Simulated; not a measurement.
**Si3N4: gradients before and after relaxing the atoms**

Start: a structure deposited in the COD.

```
Si N
1.0
     7.75230    0.00000    0.00000
    -3.87615    6.71369    0.00000
     0.00000    0.00000    5.61980
Si N
12 16
Direct
  0.08210 0.50890 0.68280
  0.49110 0.57320 0.68280
  0.42680 0.91790 0.68280
  0.50890 0.08210 0.18280
  0.57320 0.49110 0.18280
  0.91790 0.42680 0.18280
  0.25630 0.17120 0.47260
  0.82880 0.08510 0.47260
  0.91490 0.74370 0.47260
  0.17120 0.25630 0.97260
  0.08510 0.82880 0.97260
  0.74370 0.91490 0.97260
  0.00000 0.00000 0.50000
  0.00000 0.00000 0.00000
  0.33333 0.66667 0.63510
  0.66667 0.33333 0.13510
  0.65330 0.61090 0.45920
  0.38910 0.04240 0.45920
  0.95760 0.34670 0.45920
  0.61090 0.65330 0.95920
  0.04240 0.38910 0.95920
  0.34670 0.95760 0.95920
  0.31690 0.31980 0.72880
  0.68020 0.99710 0.72880
  0.00290 0.68310 0.72880
  0.31980 0.31690 0.22880
  0.99710 0.68020 0.22880
  0.68310 0.00290 0.22880
```

Sites (sets of like atoms) are named by element and the number of their first atom in this list.

The numbers come from a DFT calculation (PBE, plane waves and PAW, scalar-relativistic, 420 eV cutoff, Γ-centred 4×4×5 k-points, Fermi–Dirac smearing 0.02 eV).

The largest force at the start is 2.0 eV/Å. Relaxing the ions at fixed cell moves them by 0.107 Å at most (atom 14, N) and 0.042 Å rms. End positions:

```
CELL_PARAMETERS angstrom
7.75230 0.00000 0.00000
-3.87615 6.71369 0.00000
0.00000 0.00000 5.61980
ATOMIC_POSITIONS crystal
Si 0.08233 0.51184 0.68626
Si 0.48816 0.57048 0.68626
Si 0.42952 0.91767 0.68626
Si 0.51184 0.08233 0.18626
Si 0.57048 0.48816 0.18626
Si 0.91767 0.42952 0.18626
Si 0.25360 0.16773 0.47991
Si 0.83227 0.08587 0.47991
Si 0.91413 0.74640 0.47991
Si 0.16773 0.25360 0.97991
Si 0.08587 0.83227 0.97991
Si 0.74640 0.91413 0.97991
N 0.00000 0.00000 0.48096
N 0.00000 0.00000 0.98096
N 0.33333 0.66667 0.62733
N 0.66667 0.33333 0.12733
N 0.65590 0.61021 0.45919
N 0.38979 0.04569 0.45919
N 0.95431 0.34410 0.45919
N 0.61021 0.65590 0.95919
N 0.04569 0.38979 0.95919
N 0.34410 0.95431 0.95919
N 0.31638 0.31858 0.72698
N 0.68142 0.99780 0.72698
N 0.00220 0.68362 0.72698
N 0.31858 0.31638 0.22698
N 0.99780 0.68142 0.22698
N 0.68362 0.00220 0.22698
```

```csv
site,atom,moved (Å),first shell before,first shell after,V_zz before (10²¹ V/m²),η before
Si1,1,0.029,4 N at 1.70–1.76 Å,4 N at 1.73–1.75 Å,2.56,0.98
Si7,7,0.048,4 N at 1.69–1.76 Å,4 N at 1.72–1.74 Å,-1.73,0.38
N13,13,0.107,3 Si at 1.76 Å,3 Si at 1.73 Å,-5.70,0.00
N15,15,0.044,3 Si at 1.73 Å,3 Si at 1.73 Å,-3.86,0.00
N17,17,0.023,3 Si at 1.70–1.76 Å,3 Si at 1.74–1.75 Å,-4.40,0.17
N23,23,0.013,3 Si at 1.69–1.76 Å,3 Si at 1.72–1.74 Å,-4.20,0.17
```

Question: What are V_zz and η after the relaxation?

Answer: 

```csv
site,atom,V_zz after,η after,change of V_zz
Si1,1,1.56,0.95,-1.00
Si7,7,0.88,0.72,+2.61
N13,13,-5.48,0.00,+0.22
N15,15,-3.78,0.00,+0.08
N17,17,-4.52,0.12,-0.12
N23,23,-4.36,0.11,-0.16
```

The largest change of V_zz is on Si7, from -1.73 to 0.88. In per cent, |V_zz| changes by -39 on Si, -4 to +4 on N (all sites that start above 0.5, bar those whose gradient vanishes or changes sign or whose main axis turns by over 40°). On Si7 V_xx and V_yy change places (or their axes turn by over 50°), so the two values of η hide a larger change. V_zz changes sign on Si7 (axis turned by 32°).

Before: At this cell the PBE pressure is 6 GPa, so with PBE the cell would grow if it were relaxed.
After: At this cell the PBE pressure is 5 GPa, so with PBE the cell would grow if it were relaxed.

Of two timed runs behind this (inputs of 28 atoms), the shorter needed 61 s of wall time and the longer 2.3 min, on one thread of Arm Neoverse V2. Launch command: `dft run input.yaml --threads 1 --pin off --max-ram 2560MiB --backend cpu --events-out ev --progress --plain --runs-dir out`. The hosts were shared, so the times are rough. The program was a development build.
